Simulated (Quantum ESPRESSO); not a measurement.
Input of a Quantum ESPRESSO 7.5 run:

Contents of pw.in:

```
&CONTROL
  calculation = 'scf'
  prefix = 'pwscf'
  outdir = './tmp'
  pseudo_dir = './pseudo'
  tprnfor = .true.
  tstress = .true.
  disk_io = 'nowf'
/
&SYSTEM
  ibrav = 0
  nat = 2
  ntyp = 2
  ecutwfc = 45
  ecutrho = 360
  nbnd = 14
  occupations = 'smearing'
  smearing = 'fd'
  degauss = 0.00367493
/
&ELECTRONS
  conv_thr = 4d-10
  electron_maxstep = 120
  mixing_beta = 0.5
/
ATOMIC_SPECIES
La   138.9055 la_pbesol_v1.uspp.F.UPF
P     30.9738 p_pbesol_v1.5.uspp.F.UPF
CELL_PARAMETERS angstrom
   0.0000000000    3.0125000000    3.0125000000
   3.0125000000    0.0000000000    3.0125000000
   3.0125000000    3.0125000000    0.0000000000
ATOMIC_POSITIONS crystal
La     0.0113320000   -0.0063060000   -0.0026040000
P      0.4870100000    0.4999040000    0.5043300000
K_POINTS automatic
8 8 8 0 0 0
```

Potentials or basis: GBRV 1.5 PBEsol.

The run is started by

```console
$ OMP_NUM_THREADS=1 mpirun -n 2 pw.x -nk 2 -in pw.in > pw.out
```

Predict the pressure.

-1.6 GPa.

Estimate the band gap on the k mesh.

none (metal or under the smearing width).

Predict the largest force.

0.200 eV/Å.

Forces in eV/Å, atoms in the order of the input:
```
La   0.092 -0.123 -0.128
P   -0.092  0.123  0.128
```

The run has no spin-orbit coupling, so splittings on La are missing.

The PBEsol single point behind this (2 atoms in its input) took 59 s of wall time on 2 MPI ranks of Intel Xeon 6975P-C (Granite Rapids). The host was shared with other jobs, which can slow a run.
